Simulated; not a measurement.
Compressing Co$_{2}$N: a fit and a missing row

Co$_{2}$N, Pnnm, a = 4.286 Å, b = 4.538 Å, c = 2.826 Å. The structure is a COD entry; whether it is the stable form wasn't checked. The program: PBE, PAW, 420 eV, Γ-centred 8×8×12 mesh on 6 atoms, Gaussian smearing 0.10 eV; no spin polarisation. Shape and atoms are relaxed at each volume; pressure is positive in compression.

```tsv
V (Å³/atom)	P (GPa)
8.064	42.81
8.339	?
8.614	17.67
8.889	8.05
9.164	0.02
9.439	-6.78
9.714	-12.15
10.080	-18.64
```

Take V0 = 9.164 Å³/atom, count pressures from its P0 = 0.02 GPa, fit the third-order Birch–Murnaghan form to the other rows, and predict the missing pressure.

With the Eulerian strain f = ½[(V0/V)^(2/3) − 1] and y = (P − P0)/[3f(1 + 2f)^(5/2)], the form is the line y = B0 + 1.5 B0 (B0′ − 4) f. Rows (f, y): 0.04449, 259.1; 0.02106, 252.0; 0.01026, 248.0; -0.00976, 244.0; -0.01906, 234.6; -0.03077, 236.9. Means f = 0.002703, y = 245.77; Σ(Δf)² = 0.003890, ΣΔfΔy = 1.250; the slope is their ratio. y = 244.9 + 321.4 f GPa, so B0 = 244.9 GPa and B0′ = 4 + 2 × (321.4)/(3 × 244.9) = 4.87. At V = 8.339, f = 0.03246, y = 255.33 and P = 29.12 GPa. The run gave 29.10 GPa, so the fit is 0.02 GPa too high, within the rms miss on the fitted rows (0.11 GPa).

Spin polarisation was left out, and a magnetic state may lie lower.

Wall time of the runs with 6 atoms in the input, where recorded: PBE fixed-volume relaxation (7 runs), 98 s to 2.7 min each; PBE cell relaxation, 2.6 min. They ran on one thread (processor not recorded). This isn't a like-for-like benchmark. The program was a development build.
